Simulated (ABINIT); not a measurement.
## WO3: single point with PBEsol

WO3:

```
W O
1.0
     3.80620    0.00000    0.00000
     0.00000    3.80620    0.00000
     0.00000    0.00000    3.80620
W O
1 3
Direct
  0.00000 0.00000 0.00000
  0.50000 0.00000 0.00000
  0.00000 0.50000 0.00000
  0.00000 0.00000 0.50000
```

The cell comes from a database or a generator and needn't be the stable form of this composition.

```json
{
  "Program": "ABINIT 10.8.3 (patched build)",
  "Task": "single point",
  "Functional": "PBEsol",
  "Potentials or basis": "JTH PAW PBE v2.0",
  "Cutoff": "762 eV",
  "k mesh": "7 × 7 × 7",
  "Occupations": "fermi-dirac, width 0.05 eV",
  "Spin": "no spin polarisation",
  "Fine-grid cutoff": "1360.57 eV"
}
```

The pressure is -0.2 GPa. The band gap on the k mesh is 0.60 eV, indirect (least direct gap 1.56 eV).

Levels at points of the mesh, in eV from the valence-band top:
```csv
k point,band 13,band 14,band 15,band 16,band 17,band 18,band 19,band 20
"(0.00, 0.00, 0.00)",-1.12,-0.96,-0.96,-0.96,0.60,0.60,0.60,5.65
```

Run time: 50 s on 1 thread of Arm Neoverse V2 (shared host), peak memory 0.14 GiB.

Caveat: the PAW data sets were made with another functional, which shifts forces and pressure a little; spin-orbit coupling is left out, which moves the levels of the heavy elements; an odd mesh through Γ misses points on the zone boundary, where band edges often lie; the atomic spheres overlap.
